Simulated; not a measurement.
# SCF log, NiTe

We look at NiTe: an experimental structure (space group P6_3/mmc), with 4 atoms per cell. Source: COD entry 9008906; the sample's temperature and pressure aren't taken into account, and it need not be the stable phase.

Computed with DFT, PBEsol, PAW, plane waves, scalar-relativistic.

Input:

```yaml
crystal:
  lattice:
    - [3.95699891, 0.0, 0.0]
    - [-1.97849945, 3.42686158, 0.0]
    - [0.0, 0.0, 5.354]
  atoms:
    - { symbol: Ni, position: [0.0, 0.0, 0.0], spin: 2.0, spin_axis: [0.0, 0.0, 2.0] }
    - { symbol: Ni, position: [0.0, 0.0, 0.5], spin: 2.0, spin_axis: [0.0, 0.0, 2.0] }
    - { symbol: Te, position: [0.3333333, 0.6666667, 0.25] }
    - { symbol: Te, position: [0.6666667, 0.3333333, 0.75] }
hamiltonian:
  xc: pbesol
  pseudopotentials: { kind: paw }
  noncollinear_xc: multicollinear
basis:
  ecutwfc: 420
kpoints:
  mp_grid: { grid: [5, 5, 4] }
scf:
  occupations: { method: fermi_dirac, width: 0.05 }
  lower_state_search: "off"
  max_iter: 150
output:
  forces: true
  stress: true
magnetization:
  noncollinear: true
```

The run was started with:
```sh
dft run input.yaml --threads 4 --pin off --max-ram 9216MiB --backend cpu --events-out ev --progress --plain --runs-dir out
```

Program output, abridged:

```
Pseudopotentials: kind: paw
Pseudopotential: Ni, paw, valence charge 18, recommended cutoff 420 eV (normal), Ni.paw
Pseudopotential: Te, paw, valence charge 16, recommended cutoff 420 eV (normal), Te.paw
Functional definition: PBEsol
Crystal: 4 atoms, lattice volume = 72.601 Å³
Basis set: ecut = 420 eV, 1421 PW (Γ), exchange–correlation on 54×54×72 points (8 copies of the dense FFT grid, shifted against one another)
Bands: 82, of which v1, the nominal top of the filled ones, is band 68 counted from 1 (67 counted from 0)
Symmetry: 24 space group operations + 24 with time reversal
Moments: of one size on atoms that these operations exchange, one fixing the others by the rotation that the starting moments gave each, and all in one plane where the starting moments lie in one or along one axis (crystal.symmetry.detect: false holds none)
k-points: 15 of 100
Non-local potential: Ni, projectors of the file, l = 0: 3, l = 1: 2, l = 2: 3, l = 3: 1
Non-local potential: Te, projectors of the file, l = 0: 2, l = 1: 2, l = 2: 2, l = 3: 2
PAW frozen core: Ni, regenerated for the run's functional, and the local potential with it (the file was generated under x = pbe(κ = 0.804, μ = 0.2195149727645171), c = pbe(β = 0.06672455060314922))
PAW frozen core: Te, regenerated for the run's functional, and the local potential with it (the file was generated under x = pbe(κ = 0.804, μ = 0.2195149727645171), c = pbe(β = 0.06672455060314922))
Initial density: superposition of atomic densities (chi_scale 0.1, normalization cell)
Starting moments: Σ|m| = 4 μB on 2 of 4 sites
Initial wavefunctions: pseudopotential atomic-orbital guess
Functional: x = pbesol(κ = 0.804, μ = 0.12345679012345678), c = pbesol(β = 0.046)
SCF iter   1: F=—  HF=-25415.630288 eV  |F-HF|=—  |Δ(HF+E_count)|=         —  Δρ=2.47e-1  dr2=2.09e1  dr2_m=1.02e1  ethr=3.10e-3  |M|=6.09e-1 ∫|m|=7.02e-1 μB  |m|>n=0.0e0 m-floor=0.0e0 τ_xc=0.0e0  β_m=0.30  ⟨swp⟩=5.7  Hψ=4236  notcnv=0  defer=12
preconditioner: auto → Kerker (q_TF=auto, 2.699 Å⁻¹)  [metal: Δε(μ)=0.066 eV  Ē_g=8.996 eV  σ=0.050 eV  W_gap=0.31  n_scr=22 (ndim 8)  ℏωp=24.7 eV  f_vac=0.000  D(μ)=2.87/eV (n_scr^D=22)]
spin=Noncollinear: Kerker preconditioning applied to the charge; magnetization (m_x, m_y, m_z) channels mix plain (no charge-response kernel on spin).
SCF iter   2: F=—  HF=-25414.015300 eV  |F-HF|=—  |Δ(HF+E_count)|=    1.61e0  Δρ=1.40e-1  dr2=1.16e0  dr2_m=3.26e0  ethr=3.10e-3  |M|=1.04e0 ∫|m|=1.11e0 μB  |m|>n=0.0e0 m-floor=0.0e0 τ_xc=0.0e0  β_m=0.30  ⟨swp⟩=3.3  Hψ=2697  notcnv=0  defer=98
SCF iter   3: F=—  HF=-25413.880114 eV  |F-HF|=—  |Δ(HF+E_count)|=   1.35e-1  Δρ=1.26e-1  dr2=1.79e0  dr2_m=2.63e0  ethr=1.70e-3  |M|=6.84e-1 ∫|m|=7.77e-1 μB  |m|>n=0.0e0 m-floor=0.0e0 τ_xc=0.0e0  β_m=0.30  ⟨swp⟩=2.1  Hψ=1894  notcnv=0  defer=96
SCF iter   4: F=—  HF=-25413.778261 eV  |F-HF|=—  |Δ(HF+E_count)|=   1.02e-1  Δρ=6.74e-2  dr2=2.52e0  dr2_m=7.55e-1  ethr=1.70e-3  |M|=9.63e-1 ∫|m|=1.03e0 μB  |m|>n=0.0e0 m-floor=0.0e0 τ_xc=0.0e0  β_m=0.30  ⟨swp⟩=3.1  Hψ=1836  notcnv=0  defer=96
SCF iter   5: F=—  HF=-25413.646736 eV  |F-HF|=—  |Δ(HF+E_count)|=   1.32e-1  Δρ=7.60e-2  dr2=4.57e-2  dr2_m=9.60e-1  ethr=1.70e-3  |M|=5.82e-1 ∫|m|=6.91e-1 μB  |m|>n=0.0e0 m-floor=0.0e0 τ_xc=0.0e0  β_m=0.30  ⟨swp⟩=2.1  Hψ=1649  notcnv=0  defer=88
SCF iter   6: F=—  HF=-25413.717820 eV  |F-HF|=—  |Δ(HF+E_count)|=   7.11e-2  Δρ=6.19e-2  dr2=1.04e-1  dr2_m=6.38e-1  ethr=6.72e-5  |M|=4.69e-1 ∫|m|=5.94e-1 μB  |m|>n=0.0e0 m-floor=0.0e0 τ_xc=0.0e0  β_m=0.30  ⟨swp⟩=2.1  Hψ=2283  notcnv=0  defer=88
SCF iter   7: F=—  HF=-25413.736321 eV  |F-HF|=—  |Δ(HF+E_count)|=   1.85e-2  Δρ=5.54e-2  dr2=4.08e-2  dr2_m=5.10e-1  ethr=6.72e-5  |M|=3.32e-1 ∫|m|=4.60e-1 μB  |m|>n=0.0e0 m-floor=0.0e0 τ_xc=0.0e0  β_m=0.30  ⟨swp⟩=2.0  Hψ=1757  notcnv=0  defer=92
Mixer restart at iter 7: flushing history
spin-set hold released at iteration 7 (site moments contracting): the magnetisation degrees of freedom join the quasi-Newton model from the next iteration; the mixer history was flushed
SCF iter   8: F=—  HF=-25413.774214 eV  |F-HF|=—  |Δ(HF+E_count)|=   3.79e-2  Δρ=4.56e-2  dr2=6.00e-3  dr2_m=3.46e-1  ethr=6.01e-5  |M|=2.59e-1 ∫|m|=3.84e-1 μB  |m|>n=0.0e0 m-floor=0.0e0 τ_xc=0.0e0  β_m=0.56  ⟨swp⟩=2.0  Hψ=1704  notcnv=0  defer=94
SCF iter   9: F=—  HF=-25413.899868 eV  |F-HF|=—  |Δ(HF+E_count)|=   1.26e-1  Δρ=3.16e-2  dr2=4.91e-1  dr2_m=2.59e-2  ethr=8.83e-6  |M|=5.02e-2 ∫|m|=1.09e-1 μB  |m|>n=0.0e0 m-floor=0.0e0 τ_xc=0.0e0  β_m=0.46  ⟨swp⟩=3.3  Hψ=2601  notcnv=0  defer=94
SCF iter  10: F=—  HF=-25413.839725 eV  |F-HF|=—  |Δ(HF+E_count)|=   6.01e-2  Δρ=4.79e-3  dr2=8.88e-3  dr2_m=6.35e-4  ethr=8.83e-6  |M|=2.97e-3 ∫|m|=1.99e-2 μB  |m|>n=0.0e0 m-floor=0.0e0 τ_xc=0.0e0  β_m=0.73  ⟨swp⟩=3.1  Hψ=2842  notcnv=0  defer=90
SCF iter  11: F=—  HF=-25413.843183 eV  |F-HF|=—  |Δ(HF+E_count)|=   3.46e-3  Δρ=4.56e-3  dr2=9.80e-3  dr2_m=1.36e-4  ethr=8.83e-6  |M|=3.76e-3 ∫|m|=1.51e-2 μB  |m|>n=0.0e0 m-floor=0.0e0 τ_xc=0.0e0  β_m=0.87  ⟨swp⟩=2.1  Hψ=1533  notcnv=0  defer=90
SCF iter  12: F=—  HF=-25413.842762 eV  |F-HF|=—  |Δ(HF+E_count)|=   4.21e-4  Δρ=1.57e-3  dr2=1.31e-3  dr2_m=8.70e-7  ethr=8.83e-6  |M|=3.72e-4 ∫|m|=7.19e-4 μB  |m|>n=0.0e0 m-floor=0.0e0 τ_xc=0.0e0  β_m=0.78  ⟨swp⟩=2.0  Hψ=1430  notcnv=0  defer=90
SCF iter  13: F=—  HF=-25413.842601 eV  |F-HF|=—  |Δ(HF+E_count)|=   1.61e-4  Δρ=1.15e-4  dr2=6.56e-6  dr2_m=3.05e-7  ethr=1.92e-6  |M|=2.26e-4 ∫|m|=3.75e-4 μB  |m|>n=0.0e0 m-floor=0.0e0 τ_xc=0.0e0  β_m=0.89  ⟨swp⟩=2.0  Hψ=1374  notcnv=0  defer=90
SCF iter  14: F=—  HF=-25413.842613 eV  |F-HF|=—  |Δ(HF+E_count)|=   1.21e-5  Δρ=7.76e-5  dr2=4.00e-6  dr2_m=7.70e-8  ethr=9.64e-9  |M|=7.09e-5 ∫|m|=3.85e-4 μB  |m|>n=0.0e0 m-floor=0.0e0 τ_xc=0.0e0  β_m=0.95  ⟨swp⟩=2.1  Hψ=1576  notcnv=0  defer=90
SCF iter  15: F=—  HF=-25413.842613 eV  |F-HF|=—  |Δ(HF+E_count)|=   2.77e-7  Δρ=1.00e-5  dr2=1.29e-7  dr2_m=1.49e-9  ethr=5.89e-9  |M|=6.55e-6 ∫|m|=5.33e-5 μB  |m|>n=0.0e0 m-floor=0.0e0 τ_xc=0.0e0  β_m=0.97  ⟨swp⟩=2.0  Hψ=1361  notcnv=0  defer=90
iter 16 did not close the SCF: its close was put off for a magnetic moment that had not settled (scf_convergence_deferred on its scf_iter line)
SCF iter  16: F=-25413.842613 eV  HF=-25413.842613 eV  |F-HF|=6.73e-10  |Δ(HF+E_count)|=   1.92e-8  Δρ=2.32e-6  dr2=1.61e-9  dr2_m=8.92e-10  ethr=1.47e-10  |M|=8.03e-6 ∫|m|=3.58e-5 μB  |m|>n=0.0e0 m-floor=0.0e0 τ_xc=0.0e0  β_m=0.99  ⟨swp⟩=4.0  Hψ=3668  notcnv=0
SCF iter  17: F=-25413.842613 eV  HF=-25413.842613 eV  |F-HF|=3.64e-11  |Δ(HF+E_count)|=   1.11e-9  Δρ=4.84e-7  dr2=8.24e-11  dr2_m=5.27e-12  ethr=2.37e-12  |M|=6.86e-8 ∫|m|=3.59e-6 μB  |m|>n=0.0e0 m-floor=0.0e0 τ_xc=0.0e0  ⟨swp⟩=1.9  Hψ=2972  notcnv=0
WARN: the starting moments were not kept: the SCF closed with an absolute magnetisation of 3.5e-6 μB, where they sum to 4 μB in size (2 sites). That is at most 0.1 of that sum. Measured as dr2_m measures the in/out step, that magnetisation stands 1.8e-12 eV from none, at or under the dr2_threshold of 1.0e-7 eV: it is no larger than a step whose dr2_m would equal this threshold. The system may hold no moment; this SCF shows only that its start led to no more than that. [...]
SCF 1 converged in 17 iterations: F = -25413.842613 eV  dr2 = 8.24e-11
  greatest PAW one-centre occupation: 1.001 electrons in one spin orbital (limit 2), on the Ni atom at site 1 (counted from 0), in its partial waves of l = 1
SCF converged after 17 iterations
Stability not checked: this state was not tested for a lower state beside it, because this non-collinear magnet's GGA is evaluated by the locally collinear projection, under which the energy is not smooth in the magnetisation (locally_collinear_gga; see scf.lower_state_search)
Magnetization: |M| = 0.0000 μB,  M = (+0.0000, +0.0000, -0.0000) μB
Absolute magnetization: 0.0000 μB (∫|m|, with the PAW one-centre terms)
Moment direction: held on its axis by an average over the rotations of spin about it
  site 0: m = (+0.0000, +0.0000, -0.0000) μB, |m| = 0.0000 μB  (R = 1.09 Å)
  site 1: m = (+0.0000, +0.0000, -0.0000) μB, |m| = 0.0000 μB  (R = 1.09 Å)
  site 2: m = (+0.0000, +0.0000, +0.0000) μB, |m| = 0.0000 μB  (R = 1.09 Å)
  site 3: m = (+0.0000, +0.0000, +0.0000) μB, |m| = 0.0000 μB  (R = 1.09 Å)
Free energy (F): -25413.842613 eV
Harris-Foulkes:  -25413.842613 eV  (|F-HF|=3.64e-11)
Internal energy: -25413.827919 eV  (E = F + TS)
E sigma→0 (E₀):  -25413.835266 eV
Entropy (-TS):   -0.014693 eV (-3.673 meV/atom)
Fermi energy:    14.834720 eV
--- Per-component energies (eV) ---
  E_band       = -1040.800073
  E_kinetic    = 934.915944
  E_local      = -10291.098676  (includes V_loc(G=0)·N_el)
  E_nonlocal   = 671.532783
  E_hartree    = 4951.995374
  E_xc         = -416.571296
  E_vxc        = -428.282229  (∫ρ·V_xc dr)
  E_paw        = -12372.826721  (= ΣΔE_a)
  E_vpaw       = -1831.858464  (= ΣTr[D̂ρ^β])
  E_aug_tail   = 0.000724  (compensation charges beyond the density's cutoff)
  E_ewald      = -8892.920259
  E_core_change = 1.144208  (= ΣΔE_core)
  E_smearing   = -0.014693  (= −TS)
  E_closure    = -0.000000  (closes the sum)
  Σ components = -25413.842613   (vs F -25413.842613, Δ=0.00e0)
--- Forces (eV/Å), atoms counted from 1 ---
  atom   1  Ni     0.00000000     0.00000000     0.00000000
  atom   2  Ni     0.00000000    -0.00000000    -0.00000000
  atom   3  Te    -0.00000000    -0.00000000     0.00000000
  atom   4  Te     0.00000000     0.00000000     0.00000000
  max |Σ_I F_I| component: 2.02e-18 eV/Å
--- Stress (GPa, compression-positive) ---
       -1.937986      -0.000000       0.000000
       -0.000000      -1.937986       0.000000
        0.000000       0.000000      -4.634285
  P = ⅓ Tr σ = -2.8368 GPa (-28.368 kbar)
```

The program warns that the starting moments weren't kept.

The run took 8.2 s on 4 threads of Intel(R) Xeon(R) Platinum 8375C CPU @ 2.90GHz (Ice Lake), on a shared host, peak memory 0.66 GiB.
